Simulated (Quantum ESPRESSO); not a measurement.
# CoGe (Cm) in Quantum ESPRESSO: band structure with LDA

Aim: the band structure of CoGe with LDA.

Program: Quantum ESPRESSO 7.5. These are calculated values, not measurements. Logs are shortened: lines on timing, memory, paths and dates and some standing lists are left out, and cuts for length are marked.

**1. The crystal as given**

Symmetry: Cm, No. 8, monoclinic system. The conventional cell has a = 12.517 Å, b = 3.798 Å, c = 4.840 Å, α = 90.00°, β = 102.44°, γ = 90.00°. Around Ge (site symmetry m) lie 4 Co at 2.31 to 2.48 Å. Ge (site symmetry m) has 8 Co at 2.39 to 2.66 Å and 1 Ge at 2.65 Å as nearest neighbours. Ge (site symmetry m) has 6 Co at 2.41 to 2.63 Å as nearest neighbours. Around Ge (site symmetry m) lie 5 Co at 2.40 to 2.62 Å and 1 Ge at 2.65 Å. Around Co (site symmetry m) lie 7 Ge at 2.39 to 2.50 Å. Co (site symmetry m) is surrounded by 4 Ge at 2.31 to 2.63 Å and 4 Co at 2.31 to 2.58 Å. Co (site symmetry m) is surrounded by 4 Co at 2.31 to 2.58 Å and 6 Ge at 2.41 to 2.62 Å. Around Co (site symmetry m) lie 4 Co at 2.37 to 2.39 Å and 4 Ge at 2.42 to 2.62 Å.

The cell comes from a database or a generator and needn't be the stable form of this composition.

**2. Band structure, LDA, collinear spin, ferromagnetic start**

The input, pw.in:

```
&CONTROL
  calculation = 'scf'
  prefix = 'pwscf'
  outdir = './tmp'
  pseudo_dir = './pseudo'
  tprnfor = .true.
  tstress = .true.
  disk_io = 'low'
/
&SYSTEM
  ibrav = 0
  celldm(1) = 8
  nat = 8
  ntyp = 2
  ecutwfc = 56
  ecutrho = 448
  nbnd = 82
  occupations = 'smearing'
  smearing = 'fd'
  degauss = 0.00367493
  nspin = 2
  starting_magnetization(1) = 0
  starting_magnetization(2) = 0.1176
/
&ELECTRONS
  conv_thr = 1.6d-09
  electron_maxstep = 120
  mixing_beta = 0.3
/
ATOMIC_SPECIES
Ge    72.6300 ge_lda_v1.4.uspp.F.UPF
Co    58.9332 co_lda_v1.2.uspp.F.UPF
CELL_PARAMETERS alat
  1.4783601234028  -0.4485779032461   0.0000000000000
  1.4783601234028   0.4485779032461   0.0000000000000
 -0.2462456867760   0.0000000000000   1.1165221513494
ATOMIC_POSITIONS crystal
Ge     0.5102125000    0.5102125000    0.9047980000
Ge     0.7412640000    0.7412640000    0.2219600000
Ge     0.1716715000    0.1716715000    0.6575470000
Ge     0.9574175000    0.9574175000    0.3029030000
Co     0.1234100000    0.1234100000    0.1293450000
Co     0.3638860000    0.3638860000    0.5201810000
Co     0.3341935000    0.3341935000    0.0314190000
Co     0.7981740000    0.7981740000    0.7318480000
K_POINTS automatic
4 4 3 0 0 0
```

The input, bands.in:

```
&CONTROL
  calculation = 'bands'
  prefix = 'pwscf'
  outdir = './tmp'
  pseudo_dir = './pseudo'
  disk_io = 'low'
  verbosity = 'high'
/
&SYSTEM
  ibrav = 0
  celldm(1) = 8
  nat = 8
  ntyp = 2
  ecutwfc = 56
  ecutrho = 448
  nbnd = 82
  occupations = 'smearing'
  smearing = 'fd'
  degauss = 0.00367493
  nspin = 2
  starting_magnetization(1) = 0
  starting_magnetization(2) = 0.1176
/
&ELECTRONS
  conv_thr = 1d-08
  electron_maxstep = 120
  mixing_beta = 0.3
  diago_full_acc = .true.
  startingwfc = 'random'
/
ATOMIC_SPECIES
Ge    72.6300 ge_lda_v1.4.uspp.F.UPF
Co    58.9332 co_lda_v1.2.uspp.F.UPF
CELL_PARAMETERS alat
  1.4783601234028  -0.4485779032461   0.0000000000000
  1.4783601234028   0.4485779032461   0.0000000000000
 -0.2462456867760   0.0000000000000   1.1165221513494
ATOMIC_POSITIONS crystal
Ge     0.5102125000    0.5102125000    0.9047980000
Ge     0.7412640000    0.7412640000    0.2219600000
Ge     0.1716715000    0.1716715000    0.6575470000
Ge     0.9574175000    0.9574175000    0.3029030000
Co     0.1234100000    0.1234100000    0.1293450000
Co     0.3638860000    0.3638860000    0.5201810000
Co     0.3341935000    0.3341935000    0.0314190000
Co     0.7981740000    0.7981740000    0.7318480000
K_POINTS crystal
60
 0.0000000000  0.5000000000  0.0000000000 1
 0.0000000000  0.4375000000  0.0000000000 1
 0.0000000000  0.3750000000  0.0000000000 1
 0.0000000000  0.3125000000  0.0000000000 1
 0.0000000000  0.2500000000  0.0000000000 1
 0.0000000000  0.1875000000  0.0000000000 1
 0.0000000000  0.1250000000  0.0000000000 1
 0.0000000000  0.0625000000  0.0000000000 1
 0.0000000000  0.0000000000  0.0000000000 1
 0.0000000000  0.0000000000 -0.0833333333 1
 0.0000000000  0.0000000000 -0.1666666667 1
 0.0000000000  0.0000000000 -0.2500000000 1
 0.0000000000  0.0000000000 -0.3333333333 1
 0.0000000000  0.0000000000 -0.4166666667 1
 0.0000000000  0.0000000000 -0.5000000000 1
 0.0000000000  0.5000000000 -0.5000000000 1
 0.0000000000  0.4500000000 -0.4500000000 1
 0.0000000000  0.4000000000 -0.4000000000 1
 0.0000000000  0.3500000000 -0.3500000000 1
 0.0000000000  0.3000000000 -0.3000000000 1
 0.0000000000  0.2500000000 -0.2500000000 1
 0.0000000000  0.2000000000 -0.2000000000 1
 0.0000000000  0.1500000000 -0.1500000000 1
 0.0000000000  0.1000000000 -0.1000000000 1
 0.0000000000  0.0500000000 -0.0500000000 1
 0.0000000000  0.0000000000  0.0000000000 1
-0.0714285714 -0.0714285714  0.0714285714 1
-0.1428571429 -0.1428571429  0.1428571429 1
-0.2142857143 -0.2142857143  0.2142857143 1
-0.2857142857 -0.2857142857  0.2857142857 1
-0.3571428571 -0.3571428571  0.3571428571 1
-0.4285714286 -0.4285714286  0.4285714286 1
-0.5000000000 -0.5000000000  0.5000000000 1
-0.5000000000  0.0000000000  0.5000000000 1
-0.4545454545  0.0000000000  0.4545454545 1
-0.4090909091  0.0000000000  0.4090909091 1
-0.3636363636  0.0000000000  0.3636363636 1
-0.3181818182  0.0000000000  0.3181818182 1
-0.2727272727  0.0000000000  0.2727272727 1
-0.2272727273  0.0000000000  0.2272727273 1
-0.1818181818  0.0000000000  0.1818181818 1
-0.1363636364  0.0000000000  0.1363636364 1
-0.0909090909  0.0000000000  0.0909090909 1
-0.0454545455  0.0000000000  0.0454545455 1
 0.0000000000  0.0000000000  0.0000000000 1
-0.1000000000 -0.1000000000  0.0000000000 1
-0.2000000000 -0.2000000000  0.0000000000 1
-0.3000000000 -0.3000000000  0.0000000000 1
-0.4000000000 -0.4000000000  0.0000000000 1
-0.5000000000 -0.5000000000  0.0000000000 1
-0.5000000000  0.0000000000  0.0000000000 1
-0.4444444444  0.0000000000  0.0000000000 1
-0.3888888889  0.0000000000  0.0000000000 1
-0.3333333333  0.0000000000  0.0000000000 1
-0.2777777778  0.0000000000  0.0000000000 1
-0.2222222222  0.0000000000  0.0000000000 1
-0.1666666667  0.0000000000  0.0000000000 1
-0.1111111111  0.0000000000  0.0000000000 1
-0.0555555556  0.0000000000  0.0000000000 1
 0.0000000000  0.0000000000  0.0000000000 1
```

Potentials or basis: GBRV 1.5 LDA.

Command:

```bash
$ OMP_NUM_THREADS=1 mpirun -n 2 pw.x -nk 2 -in pw.in > pw.out
$ OMP_NUM_THREADS=1 mpirun -n 2 pw.x -nk 2 -in bands.in > bands.out
```

pw.out:

```text
This program is part of the open-source Quantum ESPRESSO suite
     for quantum simulation of materials; please cite
         "P. Giannozzi et al., J. Phys.:Condens. Matter 21 395502 (2009);
         "P. Giannozzi et al., J. Phys.:Condens. Matter 29 465901 (2017);
         "P. Giannozzi et al., J. Chem. Phys. 152 154105 (2020);
     in publications or presentations arising from this work. More details at

     Message from routine setup:
     using ibrav=0 with symmetry is DISCOURAGED, use correct ibrav instead

     K-points division:     npool     =       2
     Subspace diagonalization in iterative solution of the eigenvalue problem:
     a serial algorithm will be used

     G-vector sticks info
     --------------------
     sticks:   dense  smooth     PW     G-vecs:    dense   smooth      PW
     Sum        3027    1517    451               121459    42899    6995

     Using Slab Decomposition

     bravais-lattice index     =            0
     lattice parameter (alat)  =       8.0000  a.u.
     unit-cell volume          =     758.2029 (a.u.)^3
     number of atoms/cell      =            8
     number of atomic types    =            2
     number of electrons       =       124.00
     number of Kohn-Sham states=           82
     kinetic-energy cutoff     =      56.0000  Ry
     charge density cutoff     =     448.0000  Ry
     scf convergence threshold =      1.6E-09
     mixing beta               =       0.3000
     number of iterations used =            8  plain     mixing
     Exchange-correlation= SLA  PZ   NOGX NOGC
                           (   1   1   0   0   0   0   0)

     celldm(1)=   8.000000  celldm(2)=   0.000000  celldm(3)=   0.000000
     celldm(4)=   0.000000  celldm(5)=   0.000000  celldm(6)=   0.000000

     crystal axes: (cart. coord. in units of alat)
               a(1) = (   1.478360  -0.448578   0.000000 )
               a(2) = (   1.478360   0.448578   0.000000 )
               a(3) = (  -0.246246   0.000000   1.116522 )

     reciprocal axes: (cart. coord. in units 2 pi/alat)
               b(1) = (  0.338213 -1.114634  0.074592 )
               b(2) = (  0.338213  1.114634  0.074592 )
               b(3) = ( -0.000000  0.000000  0.895638 )

     PseudoPot. # 1 for Ge read from file:
     ge_lda_v1.4.uspp.F.UPF
     Pseudo is Ultrasoft + core correction, Zval = 14.0
     Generated by new atomic code, or converted to UPF format
     Using radial grid of  873 points,  6 beta functions with:
                l(1) =   0
                l(2) =   0
                l(3) =   1
                l(4) =   1
                l(5) =   2
                l(6) =   2
     Q(r) pseudized with  8 coefficients,  rinner =    1.400   1.400   1.400
                                                       1.400   1.400

     PseudoPot. # 2 for Co read from file:
     co_lda_v1.2.uspp.F.UPF
     Pseudo is Ultrasoft + core correction, Zval = 17.0
     Generated by new atomic code, or converted to UPF format
     Using radial grid of  863 points,  6 beta functions with:
                l(1) =   0
                l(2) =   0
                l(3) =   1
                l(4) =   1
                l(5) =   2
                l(6) =   2
     Q(r) pseudized with  8 coefficients,  rinner =    1.200   1.200   1.200
[... 715 lines left out ...]
    14.3282  14.9612  15.9523  16.8035  17.2179  18.2561  18.8068  19.5747
    19.7857  20.1025  22.2065  22.9615  23.4339  23.9879  24.5774  24.9577
    25.5937  25.9981

          k =-0.3382 0.0000-0.0746 (  5360 PWs)   bands (ev):

   -80.1714 -80.0918 -80.0274 -79.7064 -44.1144 -43.9895 -43.9236 -43.8456
   -43.7442 -43.7368 -43.6862 -43.6706 -43.6436 -43.4854 -43.4384 -43.4224
   -10.6744 -10.6324 -10.6297 -10.5917 -10.5854 -10.5823 -10.5806 -10.5633
   -10.5482 -10.5388 -10.4795 -10.4768 -10.4649 -10.4583 -10.4462 -10.4239
   -10.3984 -10.3977 -10.3753 -10.3751   2.2523   2.6718   6.0074   7.6168
     9.0106   9.7399   9.8917  10.2862  10.5689  10.7220  11.0028  11.3163
    11.4557  12.0760  12.1551  12.2199  12.2931  12.5982  12.6737  12.8737
    12.9358  13.0939  13.2855  13.2905  13.5782  14.0063  14.1103  14.6124
    14.8948  15.6077  16.2407  17.6546  17.8916  17.9992  18.6093  18.8272
    19.7469  20.7535  20.7851  21.2614  21.4496  22.6162  22.7536  23.5959
    24.4177  24.4728

          k =-0.3382 0.0000 0.2240 (  5379 PWs)   bands (ev):

   -80.1704 -80.0923 -80.0279 -79.7064 -44.1122 -43.9730 -43.9003 -43.8521
   -43.7743 -43.7325 -43.7003 -43.6661 -43.6444 -43.4854 -43.4385 -43.4224
   -10.6739 -10.6351 -10.6304 -10.5889 -10.5816 -10.5810 -10.5756 -10.5631
   -10.5487 -10.5388 -10.4788 -10.4771 -10.4630 -10.4586 -10.4512 -10.4243
   -10.4020 -10.3979 -10.3752 -10.3751   2.7098   3.3422   4.5593   6.3143
     9.1686   9.7791  10.3229  10.4747  10.9069  10.9713  11.0613  11.3947
    11.5046  11.6949  12.0348  12.1205  12.3217  12.6140  12.6634  12.8169
    13.0271  13.0846  13.2120  13.3479  13.7121  14.4657  14.7420  14.9288
    15.1560  16.1511  16.7329  17.0722  17.6755  17.9381  18.5586  18.7599
    19.0408  19.4213  20.3992  21.4203  21.6843  22.5345  23.1822  23.8521
    25.4511  25.6805

 ------ SPIN DOWN ----------

          k = 0.0000 0.0000 0.0000 (  5363 PWs)   bands (ev):

   -79.8818 -79.7986 -79.7664 -79.3649 -43.6944 -43.6577 -43.6055 -43.6051
   -43.5865 -43.5033 -43.4978 -43.4474 -43.4173 -43.1969 -43.1607 -42.9407
   -10.6802 -10.6337 -10.6304 -10.5953 -10.5897 -10.5874 -10.5833 -10.5632
   -10.5512 -10.5376 -10.4857 -10.4826 -10.4677 -10.4616 -10.4509 -10.4270
   -10.4009 -10.3996 -10.3780 -10.3766   1.4790   4.6404   5.4176   6.8745
     8.3321   9.1705   9.9191  10.4424  10.8465  11.0652  11.2895  11.5428
    11.6558  11.6947  12.3145  12.5903  12.6162  12.8049  13.0654  13.1224
    13.1916  13.3455  13.6400  14.0492  14.1885  14.2592  14.3892  14.7269
    14.9930  15.6865  17.0396  17.8189  17.8852  18.4677  18.5016  18.8076
    19.5425  20.0670  20.4558  22.0629  22.5291  22.6706  22.8646  22.9798
    24.5379  24.5940
[... 185 lines left out ...]
   -79.8817 -79.7929 -79.7707 -79.3663 -43.6659 -43.6572 -43.6050 -43.5906
   -43.5870 -43.5189 -43.5056 -43.4754 -43.4239 -43.2021 -43.1481 -42.9378
   -10.6771 -10.6361 -10.6340 -10.5892 -10.5863 -10.5822 -10.5784 -10.5611
   -10.5488 -10.5297 -10.4885 -10.4752 -10.4638 -10.4618 -10.4593 -10.4244
   -10.4164 -10.3989 -10.3791 -10.3711   3.8581   4.7677   5.3594   6.2492
     7.9952   8.5298   9.5985   9.9255  10.1317  10.7597  11.3654  11.6287
    11.6862  11.8551  12.0886  12.3242  12.4165  12.5417  12.7192  12.7882
    12.8347  12.9532  13.1431  13.4593  13.7471  13.8537  14.0602  14.3181
    14.5409  15.0911  16.0601  16.8303  17.2634  18.2958  18.8572  19.6311
    19.8336  20.1336  22.2295  23.0045  23.4513  24.0230  24.6110  24.9872
    25.6139  26.0096

          k =-0.3382 0.0000-0.0746 (  5360 PWs)   bands (ev):

   -79.8818 -79.7986 -79.7664 -79.3649 -43.6944 -43.6577 -43.6055 -43.6050
   -43.5865 -43.5033 -43.4978 -43.4474 -43.4174 -43.1969 -43.1607 -42.9407
   -10.6769 -10.6357 -10.6313 -10.5957 -10.5881 -10.5856 -10.5846 -10.5653
   -10.5502 -10.5408 -10.4856 -10.4834 -10.4675 -10.4607 -10.4511 -10.4260
   -10.4006 -10.3996 -10.3768 -10.3765   2.2485   2.6636   6.0161   7.6266
     9.0477   9.8229   9.9272  10.3974  10.6516  10.8691  11.1588  11.5413
    11.6720  12.1020  12.2767  12.3814  12.3915  12.6460  12.7471  13.1841
    13.1994  13.2736  13.3912  13.5745  14.0450  14.1701  14.3870  14.7893
    15.0525  15.6548  16.3375  17.7474  17.9044  18.0796  18.6328  18.8380
    19.7895  20.7796  20.7897  21.2857  21.4817  22.6463  22.8359  23.6601
    24.4221  24.4854

          k =-0.3382 0.0000 0.2240 (  5379 PWs)   bands (ev):

   -79.8818 -79.7935 -79.7716 -79.3648 -43.6609 -43.6562 -43.6050 -43.5989
   -43.5865 -43.5118 -43.5056 -43.4677 -43.4235 -43.1951 -43.1626 -42.9405
   -10.6764 -10.6385 -10.6321 -10.5927 -10.5849 -10.5838 -10.5795 -10.5650
   -10.5506 -10.5408 -10.4848 -10.4840 -10.4655 -10.4609 -10.4562 -10.4263
   -10.4040 -10.4002 -10.3767 -10.3765   2.7052   3.3337   4.5538   6.3205
     9.2295   9.8440  10.4693  10.5820  11.0238  11.1282  11.1982  11.5176
    11.7537  11.7962  12.1824  12.2752  12.4197  12.7481  12.7734  12.9816
    13.1819  13.2786  13.4575  13.7220  14.1288  14.7002  14.8277  15.0507
    15.2156  16.2060  16.8070  17.1085  17.7623  17.9955  18.5920  18.8096
    19.1104  19.4690  20.4528  21.4368  21.7176  22.5816  23.2248  23.8722
    25.4542  25.7073

     the Fermi energy is    14.0332 ev

!    total energy              =   -2045.73254962 Ry
     estimated scf accuracy    <          1.4E-09 Ry
     smearing contrib. (-TS)   =      -0.00420125 Ry
     internal energy E=F+TS    =   -2045.72834837 Ry

     The total energy is F=E-TS. E is the sum of the following terms:
     one-electron contribution =   -1275.92443693 Ry
     hartree contribution      =     735.10619772 Ry
     xc contribution           =    -358.37064569 Ry
     ewald contribution        =   -1146.53946348 Ry

     total magnetization       =     0.83 Bohr mag/cell
     absolute magnetization    =     1.35 Bohr mag/cell

     convergence has been achieved in  44 iterations

     Forces acting on atoms (cartesian axes, Ry/au):

     atom    1 type  1   force =    -0.01074762    0.00000000    0.00192784
     atom    2 type  1   force =     0.00322771   -0.00000000   -0.00064647
     atom    3 type  1   force =     0.01682306   -0.00000000    0.00704267
     atom    4 type  1   force =    -0.00505922    0.00000000   -0.00268200
     atom    5 type  2   force =    -0.00040329   -0.00000000   -0.00035970
     atom    6 type  2   force =    -0.00033862   -0.00000000   -0.00071371
     atom    7 type  2   force =    -0.00221933    0.00000000    0.00100779
     atom    8 type  2   force =    -0.00128269    0.00000000   -0.00557642

     Total force =     0.023132     Total SCF correction =     0.000054

     Computing stress (Cartesian axis) and pressure

          total   stress  (Ry/bohr**3)                   (kbar)     P=     -110.88
  -0.00071494  -0.00000000   0.00000244         -105.17       -0.00        0.36
  -0.00000000  -0.00078615   0.00000000           -0.00     -115.65        0.00
   0.00000244  -0.00000000  -0.00076006            0.36       -0.00     -111.81

=------------------------------------------------------------------------------=
   JOB DONE.
=------------------------------------------------------------------------------=
```

Wall time 12 min (2 MPI ranks of Intel Xeon 6975P-C (Granite Rapids), shared host); peak memory 1.1 GiB.

What came out:

* Free energy: -27833.6093 eV
* Pressure: -11.1 GPa
* Largest force: 0.469 eV/Å
* Band gap on the k mesh: none (metal or under the smearing width)
* Net moment: 0.83 μB per cell
* Absolute moment: 1.35 μB per cell
* Site moments: Ge -0.01; Co -0.14, +0.20, +0.24, +0.63 μB
* Valence electrons inside the program's atomic spheres: Ge 11.48, 11.52, 11.49, 11.46; Co 15.31, 15.28, 15.33, 15.29

Forces in eV/Å, atoms in the order of the input:
```
Ge  -0.276  0.000  0.050
Ge   0.083  0.000 -0.017
Ge   0.433  0.000  0.181
Ge  -0.130  0.000 -0.069
Co  -0.010  0.000 -0.009
Co  -0.009  0.000 -0.018
Co  -0.057  0.000  0.026
Co  -0.033  0.000 -0.143
```

Levels at the corners of the path, in eV from the Fermi level:
Spin up:
| point | band 59 | band 60 | band 61 | band 62 | band 63 | band 64 | band 65 | band 66 |
| --- | --- | --- | --- | --- | --- | --- | --- | --- |
| X | -1.07 | -0.71 | -0.67 | -0.49 | -0.33 | 0.03 | 0.35 | 0.69 |
| Γ | -0.66 | -0.48 | -0.04 | 0.14 | 0.18 | 0.56 | 0.87 | 1.56 |
| Y | -0.88 | -0.63 | -0.58 | -0.20 | 1.13 | 1.19 | 2.16 | 2.36 |
| L | -0.99 | -0.80 | -0.64 | -0.51 | -0.17 | -0.11 | 0.23 | 1.17 |
| Γ | -0.66 | -0.48 | -0.04 | 0.14 | 0.18 | 0.56 | 0.87 | 1.56 |
| Z | -0.73 | -0.48 | -0.47 | 0.76 | 0.80 | 0.98 | 1.75 | 2.09 |
| N | -0.99 | -0.80 | -0.64 | -0.51 | -0.17 | -0.11 | 0.23 | 1.17 |
| Γ | -0.66 | -0.48 | -0.04 | 0.14 | 0.18 | 0.56 | 0.87 | 1.56 |
| M | -0.75 | -0.74 | -0.45 | -0.03 | 0.08 | 0.58 | 0.86 | 1.57 |
| R | -1.07 | -0.71 | -0.67 | -0.49 | -0.33 | 0.03 | 0.35 | 0.69 |
| Γ | -0.66 | -0.48 | -0.04 | 0.14 | 0.18 | 0.56 | 0.87 | 1.56 |
Spin down:
```
point  band 59  band 60  band 61  band 62  band 63  band 64
    X    -0.74    -0.66    -0.46    -0.21     0.03     0.41
    Γ    -0.39     0.02     0.16     0.23     0.36     0.69
    Y    -0.59    -0.41    -0.24     0.09     1.21     1.26
    L    -0.88    -0.68    -0.30    -0.18     0.17     0.27
    Γ    -0.39     0.02     0.16     0.23     0.36     0.69
    Z    -0.47    -0.11    -0.04     0.81     0.95     1.10
    N    -0.88    -0.68    -0.30    -0.18     0.17     0.27
    Γ    -0.39     0.02     0.16     0.23     0.36     0.69
    M    -0.64    -0.46     0.01     0.14     0.35     0.76
    R    -0.74    -0.66    -0.46    -0.21     0.03     0.41
    Γ    -0.39     0.02     0.16     0.23     0.36     0.69
```

Caveat: the k mesh is coarse (spacing up to 0.44 Å⁻¹), so the values aren't converged.
